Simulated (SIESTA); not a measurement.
**Ge2Mo under changes of volume**

One of the cells (15.041 Å³/atom); the others are scaled copies at fixed shape and fractional positions:

```
Mo Ge
1.0
    -1.66010    1.66010    4.09319
     1.66010   -1.66010    4.09319
     1.66010    1.66010   -4.09319
Mo Ge
1 2
Direct
  0.00000 0.00000 0.00000
  0.33833 0.33833 0.00000
  0.66167 0.66167 0.00000
```

The cell comes from a database or a generator and needn't be the stable form of this composition.

| Property | Result |
| --- | --- |
| Program | SIESTA 5.4.2 |
| Functional | LDA |
| Potentials or basis | PseudoDojo 0.4 standard (LDA files) |
| Basis | DZP (energy shift 0.003 Ry; two zetas on semicore shells) |
| Grid cutoff | 800 Ry |
| Energy shift | 0.003 Ry |
| k mesh | 11 × 11 × 11 |
| Occupations | fermi-dirac, width 0.05 eV |
| Spin | no spin polarisation |

| volume (Å³/atom) | energy over the lowest point (meV/atom) | pressure (GPa) | largest force (eV/Å) |
| --- | --- | --- | --- |
| 14.138 | 17.59 | 9.4 | 0.354 |
| 14.439 | 4.55 | 4.7 | 0.271 |
| 14.740 | 0.00 | 0.4 | 0.195 |
| 15.041 | 2.98 | -3.4 | 0.121 |
| 15.341 | ? | ? | ? |
| 15.642 | 28.10 | -9.6 | 0.007 |
| 15.943 | 48.82 | -12.3 | 0.064 |

What does the run at 15.341 Å³/atom give?

Energy over the lowest point 12.60 meV/atom; pressure -6.7 GPa; largest force 0.055 eV/Å.

Worked out: A Birch-Murnaghan fit of order 3 (a polynomial in V^(-2/3)) to the other rows has its minimum at 14.77 Å³/atom with B0 = V·E''(V) = 194 GPa and B' = 5.0 at fixed shape and positions, which overstates the stiffness. It gives 12.58 meV/atom at 15.341 Å³/atom, against the run's 12.60, and -dE/dV = -6.8 GPa, against -6.7.

Energies are extrapolated to zero smearing.

Caveats: the basis of atomic orbitals isn't converged, which shifts pressures, moduli and gaps.

Run times: 7 timed runs behind this (LDA single point; inputs of 3 atoms) took 3.3 to 4 min of wall time each (median 3.7 min), on one thread of Arm Neoverse V2. Launch command of the longest: `siesta < Ge2Mo.fdf > Ge2Mo.out 2>&1`. The hosts were shared with other jobs.
